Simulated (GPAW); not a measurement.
Here is a GPAW 26.7.0 calculation.

Contents of run.py:

```python
import numpy as np
from ase.dft.bandgap import bandgap
from ase.io import write
from ase.spacegroup import crystal
from gpaw import GPAW, PW
from gpaw.spinorbit import soc_eigenstates

# Se 2d
# Ti 1a
atoms = crystal(['Se', 'Ti'],
                basis=[[0.6666666667, 0.3333333333, 0.7448],
                       [0.0, 0.0, 0.0]],
                spacegroup=164, setting=1,  # P-3m1
                cellpar=[3.536, 3.536, 6.004, 90.0, 90.0, 120.0],
                primitive_cell=True)

calc = GPAW(mode=PW(600),
            xc={'name': 'optB88-vdW', 'backend': 'libvdwxc'},
            kpts={'size': (6, 6, 3), 'gamma': True},
            occupations={'name': 'fermi-dirac', 'width': 0.05},
            nbands=24,
            convergence={'density': 1e-05, 'energy': 1e-05},
            maxiter=150,
            legacy_gpaw=True,
            txt='gpaw.txt')
atoms.calc = calc
energy = atoms.get_potential_energy()
forces = atoms.get_forces()
calc.write('gs.gpw')
write('result.traj', atoms)
print(f'Energy: {energy:.6f} eV')
print('Forces (eV/A):')
print(forces.round(4))
print('Fermi level:', round(calc.get_fermi_level(), 4), 'eV')
print(f'Gap: {bandgap(calc)[0]:.4f} eV, direct: {bandgap(calc, direct=True)[0]:.4f} eV')

path = atoms.cell.bandpath('GMKGALHA,LM,KH', npoints=60, eps=1e-4)
bs_calc = calc.fixed_density(kpts=path, symmetry='off', nbands=38,
                             convergence={'bands': 'CBM+6.0', 'eigenstates': 1e-6}, txt='bands.txt')
bs = bs_calc.band_structure()
bs.write('bs.json')
print(f'Gap on the path: {bandgap(bs_calc)[0]:.4f} eV')

soc = soc_eigenstates(bs_calc, theta=90, phi=45)
np.savetxt('soc_bands.dat', soc.eigenvalues(), fmt='%.4f')
mesh = soc_eigenstates('gs.gpw', theta=90, phi=45)
np.savetxt('soc_mesh.dat', mesh.eigenvalues(), fmt='%.4f')
print('Fermi level with spin-orbit coupling:', round(mesh.fermi_level, 4), 'eV')
```

Potentials or basis: GPAW PAW data sets (gpaw-data 1.2.1), pw.

Run with:

```bash
$ OMP_NUM_THREADS=1 python run.py
```

Problem. Predict the band gap along the path.

Solution. None (metal or under the smearing width).

Problem. What does it give for the largest force?

Solution. 0.251 eV/Å.

Levels at the corners of the path, in eV from the Fermi level:
```csv
point,band 22,band 23,band 24,band 25,band 26,band 27
Γ,0.43,0.43,0.43,0.46,0.46,0.62
M,-2.29,-1.38,-1.38,0.10,0.10,1.29
K,-2.54,-2.32,-2.32,1.08,1.08,1.55
Γ,0.43,0.43,0.43,0.46,0.46,0.62
A,0.06,0.39,0.39,0.41,0.41,0.42
L,-1.26,-0.92,-0.92,-0.15,-0.15,1.29
H,-2.10,-2.06,-2.06,1.08,1.08,1.20
A,0.06,0.39,0.39,0.41,0.41,0.42
L,-1.26,-0.92,-0.92,-0.15,-0.15,1.29
M,-2.29,-1.38,-1.38,0.10,0.10,1.29
K,-2.54,-2.32,-2.32,1.08,1.08,1.55
H,-2.10,-2.06,-2.06,1.08,1.08,1.20
```

Caveat: spin-orbit coupling was added after a scalar SCF, so levels and gaps hold it while energy, forces, pressure and moments don't; this program's spin-orbit splittings come out too wide for heavy elements; the PAW data sets were made with another functional, which shifts forces and pressure a little.

Run time: the optB88-vdW band structure behind this (3 atoms in its input) took 44 s of wall time on one thread of Arm Neoverse V2. The host was shared with other jobs, which can slow a run.
